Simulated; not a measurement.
**LaSb: strain and displacement**

```
La Sb
1.0
     0.00000    3.28119    3.28119
     3.28119    0.00000    3.28119
     3.28119    3.28119    0.00000
La Sb
1 1
Direct
  0.00000 0.00000 0.00000
  0.50000 0.50000 0.50000
```

Atom numbers follow the list: La1, Sb2.

Conventional cell: a = 6.562 Å, b = 6.562 Å, c = 6.562 Å, α = 90.00°, β = 90.00°, γ = 90.00°. La (atom 1) is surrounded by 6 Sb at 3.28 Å. Around Sb (atom 2) lie 6 La at 3.28 Å.

Structure from Materials Project entry mp-1065 (possibly hypothetical), not relaxed further.

No spin–orbit coupling, which matters for the heavy atoms here.

Theory: DFT, r2SCAN, all-electron LAPW, scalar-relativistic.

Sampling and basis: a Γ-centred 9×9×9 k mesh, Fermi–Dirac smearing of 0.05 eV, basis error target 0.25 meV/atom, no spin polarisation.

The unchanged cell is at 0.04 GPa.

In a metal, stresses and small energies carry noise from the k mesh.

x, y and z are the Cartesian axes of the cell as listed; fractional coordinates follow a strain, and an engineering shear is twice the off-diagonal strain component.

(1) One change gave: energy change +4 meV/atom; stress change (xx, yy, zz, yz, xz, xy) 0.00, 0.00, -0.02, 0.00, 0.00, -0.88 GPa, compression positive. Which change was it?
A. z strained by -1 % at fixed volume
B. atom 2 (Sb) moved by (0.0462, 0.0462, 0.0462) Å
C. xy engineering shear strain of +4 %

Results:

(1) C. For z strained by -1 % at fixed volume: energy change +2 meV/atom; stress change (xx, yy, zz, yz, xz, xy) -0.56, -0.56, 1.22, 0.00, 0.00, 0.00 GPa, compression positive. For atom 2 (Sb) moved by (0.0462, 0.0462, 0.0462) Å: energy change +5 meV/atom; stress change (xx, yy, zz, yz, xz, xy) 0.09, 0.09, 0.09, -0.04, -0.04, -0.04 GPa, compression positive; change of the force on Sb2 (-0.152, -0.152, -0.152) eV/Å.

Time and hardware: 4 timed runs behind this (inputs of 2 atoms) needed 56 s to 1.8 min of wall time each, on one thread of Arm Neoverse V1 (where recorded). Some hosts were shared, and the program was a development build.
